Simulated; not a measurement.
## Si2N2O: ¹⁴N nuclear quadrupole resonance

Cell: a refined structure from the COD whose atoms were relaxed with PBE, the cell held.

Space group Cmc2_1 (No. 36); a = 8.8690, b = 5.4930, c = 4.8490 Å.

| site | Wyckoff | site symmetry | x | y | z |
| --- | --- | --- | --- | --- | --- |
| Si | 8b | 1 | 0.1757 | 0.8472 | 0.7238 |
| N | 8b | 1 | 0.2141 | 0.8746 | 0.3766 |
| O | 4a | m.. | 0.5000 | 0.2755 | 0.7833 |

One atom of each set is listed; the run and its k-mesh use a cell of 10 atoms with edges of 5.22, 5.22, 4.85 Å.

Level of theory: DFT, PBE, plane waves and PAW, scalar-relativistic, 420 eV cutoff, Γ-centred 7×7×6 k-points, Fermi–Dirac smearing 0.02 eV.

¹⁴N: I = 1, Q = 20.44 mb (year-2017 value). Static lattice, zero field.

**Question.** At which frequencies do the ¹⁴N NQR lines lie?

**Answer.** For I = 1 the lines are ν± = (3/4)|C_Q|(1 ± η/3) and ν₀ = |C_Q|η/2.

```csv
site,atoms,V_zz (10²¹ V/m²),C_Q (MHz),η,line frequencies (MHz)
N,4,-4.80,-2.37,0.04,"0.0462, 1.76, 1.80"
```

At N V_zz stands upright on the plane through its three neighbours (within 2°).

The relaxation (7 steps) took 29 s of wall time (97 s of CPU time) and 0.61 GiB at its peak, on 4 threads of Intel Xeon Platinum 8488C (Sapphire Rapids) (x86_64; 16 cores open to the job, memory cap 8.0 GiB, no GPU), a shared host with a load of 0.4 a core.
